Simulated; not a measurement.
# TiO2 (Rutile) (100): surface energy and levels, part 1 of 2

The task, for TiO2 (Rutile): find the bulk's equilibrium cell, then compute energy, relaxation and work function or band edges of the (100) face.

Program: an electronic-structure code. Level of theory: DFT r2SCAN, scalar-relativistic, plane waves, PAW. These are calculated values, not measurements.

**The experiment to reproduce.**

“Phonon quarticity induced by changes in phonon-tracked hybridization during lattice expansion and its stabilization of rutile TiO2”, 2015, arxiv:1502.04667 quotes, for a powder of TiO2 at 300 K: lattice constant a 4.592 Å; lattice constant c 2.958 Å.

The results are compared with them further down.

## (1) The starting structure

The structure is tetragonal, space group P4_2/mnm (No. 136). Conventional cell: a = 4.592 Å, b = 4.592 Å, c = 2.957 Å, α = 90.00°, β = 90.00°, γ = 90.00°. Ti (site symmetry mmm) is surrounded by 6 O at 1.95 to 1.98 Å. O (site symmetry m2m) has 3 Ti at 1.95 to 1.98 Å as nearest neighbours.

As a file:

```cif
data_structure
_symmetry_space_group_name_H-M 'P 1'
_symmetry_Int_Tables_number 1
_cell_length_a 4.5922
_cell_length_b 4.5922
_cell_length_c 2.9574
_cell_angle_alpha 90.000
_cell_angle_beta 90.000
_cell_angle_gamma 90.000
_cell_volume 62.37
loop_
_atom_site_label
_atom_site_type_symbol
_atom_site_fract_x
_atom_site_fract_y
_atom_site_fract_z
_atom_site_occupancy
Ti1 Ti 0.00000 0.00000 0.00000 1
Ti2 Ti 0.50000 0.50000 0.50000 1
O1 O 0.30496 0.30496 0.00000 1
O2 O 0.19504 0.80496 0.50000 1
O3 O 0.69504 0.69504 0.00000 1
O4 O 0.80496 0.19504 0.50000 1
```

Source of the structure: the Crystallography Open Database.

## (2) A first look at the start

input.yaml reads:

```yaml
crystal:
  lattice:
    - [4.5922, 0.0, 0.0]
    - [0.0, 4.5922, 0.0]
    - [0.0, 0.0, 2.9574]
  atoms:
    - { symbol: Ti, position: [0.0, 0.0, 0.0] }
    - { symbol: Ti, position: [0.5, 0.5, 0.5] }
    - { symbol: O, position: [0.30496, 0.30496, 0.0] }
    - { symbol: O, position: [0.19504, 0.80496, 0.5] }
    - { symbol: O, position: [0.69504, 0.69504, 0.0] }
    - { symbol: O, position: [0.80496, 0.19504, 0.5] }
basis:
  ecutwfc: 500
kpoints:
  mp_grid: { grid: [4, 4, 6] }
hamiltonian:
  xc: r2scan
scf:
  occupations: { method: gaussian, width: 0.1 }
output:
  forces: true
  stress: true
  eigenvalues: true
```

On the command line:

```console
$ dft run input.yaml --threads 2 --pin off --max-ram 5120MiB --backend cpu --events-out ev --progress --plain --runs-dir out
```

Standard output, shortened:

```text
Warning: RAYON_NUM_THREADS=2 ignored (pool sized by the plan → 2); use --threads N
[...]
Pseudopotentials: kind: paw
Pseudopotential: Ti, paw, valence charge 12, recommended cutoff 500 eV (meta_gga), Ti.paw
Pseudopotential: O, paw, valence charge 6, recommended cutoff 500 eV (meta_gga), O.paw
Functional definition: r2SCAN
[...]
Crystal: 6 atoms, lattice volume = 62.367 Å³
Basis set: ecut = 500 eV, 1559 PW (Γ), exchange–correlation on 144×144×96 points (64 copies of the dense FFT grid, shifted against one another)
Bands: 30, of which v1, the nominal top of the filled ones, is band 24 counted from 1 (23 counted from 0)
Symmetry: 16 space group operations
Space group: P42/mnm (ITA 136), of the structure as read, at distance tolerance 4.0e-5 Å
k-points: 24 of 96
[...]
SCF iter   1: F=—  HF=-7292.561018 eV  |F-HF|=—  |Δ(HF+E_count)|=         —  Δρ=2.75e-2  dr2=5.49e-1  dr2_τ=3.86e-1  ethr=1.77e-3  ⟨swp⟩=4.8  Hψ=2872  notcnv=0
[...]
SCF iter   8: F=-7292.576821 eV  HF=-7292.576821 eV  |F-HF|=1.50e-9  |Δ(HF+E_count)|=   2.20e-8  Δρ=2.26e-6  dr2=3.57e-9  dr2_τ=7.17e-11  ethr=2.08e-10  ⟨swp⟩=8.5  Hψ=2742  notcnv=0
[...]
SCF converged after 8 iterations
Free energy (F): -7292.576821 eV
[...]
E sigma→0 (E₀):  -7292.576821 eV
Fermi energy:    9.935106 eV
[...]
--- Forces (eV/Å), atoms counted from 1 ---
  atom   1  Ti     0.00000000    -0.00000000     0.00000000
  atom   2  Ti     0.00000000     0.00000000     0.00000000
  atom   3  O     -0.03587124    -0.03587124     0.00000000
  atom   4  O      0.03587124    -0.03587124     0.00000000
  atom   5  O      0.03587124     0.03587124     0.00000000
  atom   6  O     -0.03587124     0.03587124     0.00000000
[...]
--- Stress (GPa, compression-positive) ---
        0.389065       0.000000       0.000000
        0.000000       0.389065       0.000000
        0.000000       0.000000      -0.167047
  P = ⅓ Tr σ = 0.2037 GPa (2.037 kbar)
--- Band table (eV; the first three rows and the last of 24) ---
[...]
```

Wall time 3.2 s (2 threads of Arm Neoverse V2, shared host); peak memory 0.49 GiB.

From the probe: pressure 0.2 GPa, largest force 0.05 eV/Å, gap on this mesh 2.23 eV. The gap decides the next run's mesh: 6×6×10 points and a smearing of 0.02 eV.

## (3) Relaxing cell and atoms

input.yaml: that of step 2 with these lines changed.

```diff
@@ -15,3 +15,3 @@
 kpoints:
-  mp_grid: { grid: [4, 4, 6] }
+  mp_grid: { grid: [6, 6, 10] }
 hamiltonian:
@@ -19,3 +19,3 @@
 scf:
-  occupations: { method: gaussian, width: 0.1 }
+  occupations: { method: gaussian, width: 0.02 }
 output:
@@ -24 +24,6 @@
   eigenvalues: true
+relax:
+  adjacent_minimum: "off"
+  f_tol: 0.005
+  max_steps: 80
+  cell: { stress_tol: 0.05 }
```

On the command line:

```console
$ dft run input.yaml --threads 2 --pin off --max-ram 5120MiB --backend cpu --events-out ev --progress --plain --runs-dir out
```

Standard output, shortened:

```text
Warning: RAYON_NUM_THREADS=2 ignored (pool sized by the plan → 2); use --threads N
[...]
[... 4 set-up lines as earlier in the session ...]
[...]
Crystal: 6 atoms, lattice volume = 62.367 Å³
Basis set: ecut = 500 eV, 1559 PW (Γ), exchange–correlation on 144×144×96 points (64 copies of the dense FFT grid, shifted against one another)
Bands: 30, of which v1, the nominal top of the filled ones, is band 24 counted from 1 (23 counted from 0)
[... 2 set-up lines as earlier in the session ...]
k-points: 60 of 360
[...]
        0.000000       0.000000       0.015522
  P = ⅓ Tr σ = -0.0007 GPa (-0.007 kbar)
--- Band table (eV; the first three rows and the last of 60) ---
[...]
--- Relaxed structure (4 steps of the walk, 4 accepted, 1 SCFs on fresh bases) ---
  F+E_penalty+E_count = -7292.57795487 eV   max|allowed force component| = 1.797e-3 eV/Å   (the final SCF, on the basis selected at the relaxed cell)
  cell:  # Å, volume = 62.4140 Å³
    - [4.596945047059487, -1.115100640336025e-34, 0.0]
    - [-1.115100640336025e-34, 4.596945047059487, 0.0]
    - [0.0, 0.0, 2.953543080465718]
  atoms:
    - { symbol: Ti, position: [1.721536701589682e-20, 1.770723464492244e-20, 0.0] }
    - { symbol: Ti, position: [0.49999999999999994, 0.49999999999999994, 0.49999999999999994] }
    - { symbol: O, position: [0.3046314514349279, 0.3046314514349279, 0.0] }
    - { symbol: O, position: [0.19536854856507196, 0.8046314514349281, 0.49999999999999994] }
    - { symbol: O, position: [0.6953685485650719, 0.6953685485650719, 0.0] }
    - { symbol: O, position: [0.8046314514349281, 0.19536854856507196, 0.49999999999999994] }
```

Run time: 31 s. Hardware: 2 threads of Arm Neoverse V2, shared host; peak memory 0.56 GiB.

The steps of the relaxation:

| step | energy from step 1 (eV/cell) | largest force component (eV/Å) | pressure (GPa) | volume (Å³) |
| --- | --- | --- | --- | --- |
| 1 | 0.0000 | 0.0360 | 0.20 | 62.37 |
| 2 | -0.0004 | 0.0039 | 0.05 | 62.41 |
| 3 | -0.0004 | 0.0030 | 0.02 | 62.41 |
| 4 | -0.0004 | 0.0018 | 0.00 | 62.41 |
| 5 | -0.0004 | 0.0018 | 0.00 | 62.41 |

Step 1 is the start. Step 5 repeats the geometry before it on a plane-wave basis chosen anew for that cell, so its energy need not be comparable with the rows above.

|  | before | after | change |
| --- | --- | --- | --- |
| a (Å) | 4.592 | 4.597 | +0.1 % |
| b (Å) | 4.592 | 4.597 | +0.1 % |
| c (Å) | 2.957 | 2.954 | -0.1 % |
| volume (Å³/atom) | 10.39 | 10.40 | +0.1 % |
| shortest distance (Å) | 1.947 | 1.948 | 0.0 % |
| space group (0.01 Å) | P4_2/mnm | P4_2/mnm | same |

Forces and stress were held to the start's 16 operations: a distortion of lower symmetry was not tested.

## (4) Band edges and mean potential of the bulk

input.yaml reads:

```yaml
crystal:
  lattice:
    - [4.5969450471, 0.0, 0.0]
    - [0.0, 4.5969450471, 0.0]
    - [0.0, 0.0, 2.9535430805]
  atoms:
    - { symbol: Ti, position: [0.0, 0.0, 0.0] }
    - { symbol: Ti, position: [0.5, 0.5, 0.5] }
    - { symbol: O, position: [0.3046314514, 0.3046314514, 0.0] }
    - { symbol: O, position: [0.1953685486, 0.8046314514, 0.5] }
    - { symbol: O, position: [0.6953685486, 0.6953685486, 0.0] }
    - { symbol: O, position: [0.8046314514, 0.1953685486, 0.5] }
basis:
  ecutwfc: 500
kpoints:
  mp_grid: { grid: [6, 6, 10] }
  band_path: { path: [VBM, CBM], npoints: 2 }
hamiltonian:
  xc: r2scan
scf:
  occupations: { method: gaussian, width: 0.02 }
output:
  forces: true
  stress: true
  eigenvalues: true
```

On the command line:

```console
$ dft run input.yaml --threads 2 --pin off --max-ram 5120MiB --backend cpu --events-out ev --progress --plain --runs-dir out
```

Standard output, shortened:

```text
Warning: RAYON_NUM_THREADS=2 ignored (pool sized by the plan → 2); use --threads N
[...]
[... 4 set-up lines as earlier in the session ...]
[...]
Crystal: 6 atoms, lattice volume = 62.414 Å³
Basis set: ecut = 500 eV, 1559 PW (Γ), exchange–correlation on 144×144×96 points (64 copies of the dense FFT grid, shifted against one another)
Bands: 30, of which v1, the nominal top of the filled ones, is band 24 counted from 1 (23 counted from 0)
[... 2 set-up lines as earlier in the session ...]
k-points: 60 of 360
[...]
NSCF: frozen V_eff on 40 k-points
NSCF: frozen V_eff on 23 k-points
NSCF: frozen V_eff on 17 k-points
NSCF: frozen V_eff on 10 k-points
NSCF: frozen V_eff on 5 k-points
NSCF: frozen V_eff on 5 k-points
NSCF: frozen V_eff on 5 k-points
NSCF: frozen V_eff on 3 k-points
SCF converged after 8 iterations
Free energy (F): -7292.577955 eV
[...]
E sigma→0 (E₀):  -7292.577955 eV
Fermi energy:    9.917117 eV
[...]
--- Forces (eV/Å), atoms counted from 1 ---
  atom   1  Ti     0.00000000    -0.00000000     0.00000000
  atom   2  Ti     0.00000000     0.00000000     0.00000000
  atom   3  O     -0.00180225    -0.00180225     0.00000000
  atom   4  O      0.00180225    -0.00180225     0.00000000
  atom   5  O      0.00180225     0.00180225     0.00000000
  atom   6  O     -0.00180225     0.00180225     0.00000000
[...]
--- Stress (GPa, compression-positive) ---
       -0.008755       0.000000       0.000000
        0.000000      -0.008755       0.000000
        0.000000       0.000000       0.015599
  P = ⅓ Tr σ = -0.0006 GPa (-0.006 kbar)
--- Band table (eV; the first three rows and the last of 60) ---
[...]
```

It took 15 s on 2 threads of Arm Neoverse V2, shared host; peak memory 0.54 GiB.

It gives the reference energy and the valence top over the mean potential, needed to line up the bands later. Its energy with the smearing taken to zero: -1215.4297 eV/atom.

## (5) The (100) slab

Miller indices refer to the conventional cell of the relaxed bulk, P4_2/mnm (No. 136): a = 4.597 Å, b = 4.597 Å, c = 2.954 Å, α = 90.00°, β = 90.00°, γ = 90.00°.

The slab is a (100) slab, 11.0 Å thick as cut, with 15 Å of vacuum; its outer planes are O (top) and O (bottom).

The slab as cut. Its planes from the bottom up:

| plane | atoms per cell | height over the lowest (Å) |
| --- | --- | --- |
| 1 | O | 0.00 |
| 2 | Ti | 0.90 |
| 3 | O | 1.80 |
| 4 | O | 2.30 |
| 5 | Ti | 3.20 |
| 6 | O | 4.09 |
| 7 | O | 4.60 |
| 8 | Ti | 5.50 |
| 9 | O | 6.39 |
| 10 | O | 6.90 |
| 11 | Ti | 7.79 |
| 12 | O | 8.69 |
| 13 | O | 9.19 |
| 14 | Ti | 10.09 |
| 15 | O | 10.99 |

## (6) The slab as cut, atoms at the bulk's places

A dipole layer in the vacuum cancels the field that periodic copies would set up if the slab's two faces differ.

input.yaml reads:

```yaml
crystal:
  lattice:
    - [2.9535430805, 0.0, 0.0]
    - [0.0, 4.5969450471, 0.0]
    - [0.0, 0.0, 25.9900870575]
  atoms:
    - { symbol: O, position: [0.5, 0.1953685486, 0.2885715613] }
    - { symbol: Ti, position: [0.0, 0.0, 0.3231269854] }
    - { symbol: O, position: [0.5, 0.8046314514, 0.3576824096] }
    - { symbol: O, position: [0.0, 0.3046314514, 0.3770080686] }
    - { symbol: Ti, position: [0.5, 0.5, 0.4115634927] }
    - { symbol: O, position: [0.0, 0.6953685486, 0.4461189168] }
    - { symbol: O, position: [0.5, 0.1953685486, 0.4654445759] }
    - { symbol: Ti, position: [0.0, 0.0, 0.5] }
    - { symbol: O, position: [0.5, 0.8046314514, 0.5345554241] }
    - { symbol: O, position: [0.0, 0.3046314514, 0.5538810832] }
    - { symbol: Ti, position: [0.5, 0.5, 0.5884365073] }
    - { symbol: O, position: [0.0, 0.6953685486, 0.6229919314] }
    - { symbol: O, position: [0.5, 0.1953685486, 0.6423175904] }
    - { symbol: Ti, position: [0.0, 0.0, 0.6768730146] }
    - { symbol: O, position: [0.5, 0.8046314514, 0.7114284387] }
basis:
  ecutwfc: 500
kpoints:
  mp_grid: { grid: [9, 6, 1] }
hamiltonian:
  xc: r2scan
scf:
  occupations: { method: gaussian, width: 0.05 }
output:
  forces: true
  stress: true
  eigenvalues: true
efield:
  axis: 3
  dipole_correction: true
```

On the command line:

```console
$ dft run input.yaml --threads 2 --pin off --max-ram 5120MiB --backend cpu --events-out ev --progress --plain --runs-dir out
```

Standard output, shortened:

```text
Warning: RAYON_NUM_THREADS=2 ignored (pool sized by the plan → 2); use --threads N
[...]
[... 4 set-up lines as earlier in the session ...]
[...]
Crystal: 15 atoms, lattice volume = 352.875 Å³
Basis set: ecut = 500 eV, 8985 PW (Γ), exchange–correlation on 96×144×768 points (64 copies of the dense FFT grid, shifted against one another)
Bands: 75, of which v1, the nominal top of the filled ones, is band 60 counted from 1 (59 counted from 0)
Symmetry: 2 space group operations
k-points: 20 of 54 (time reversal used)
[...]
Fermi energy:    0.683100 eV
Dipole field:    D = -0.000002 V/Å  (p = -0.000004 e·Å, saw-weighted, corrected)
Work function:   Φ+ = 6.6597 eV   Φ− = 6.6596 eV
Levels:          The Fermi level and band energies are counted from a zero that moves with the ramp; work functions are not
[...]
--- Forces (eV/Å), atoms counted from 1 ---
  atom   1  O      0.00000000    -2.39876360     1.06467994
  atom   2  Ti     0.00000000     4.02239333    -0.58642617
  atom   3  O      0.00000000    -1.15077611    -0.07439433
  atom   4  O      0.00000000    -0.47155626    -0.32762477
  atom   5  Ti     0.00000000     0.09844912    -0.04959592
  atom   6  O      0.00000000    -0.07206830    -0.07567150
  atom   7  O      0.00000000    -0.03546085     0.03504011
  atom   8  Ti     0.00000000     0.00000018    -0.00000080
[...]
--- Stress (GPa, compression-positive) ---
       -3.482827       0.000000       0.000000
        0.000000      -2.159004       0.327810
        0.000000       0.327810      -1.492352
  P = ⅓ Tr σ = -2.3781 GPa (-23.781 kbar)
--- Band table (eV; the first three rows and the last of 20) ---
[...]
```

It took 70 s on 2 threads of Arm Neoverse V2, shared host; peak memory 1.4 GiB.

This gives gap on the mesh 2.45 eV; ionisation potential 7.89 eV; electron affinity 5.43 eV.

(Continued in part 2 of 2.)
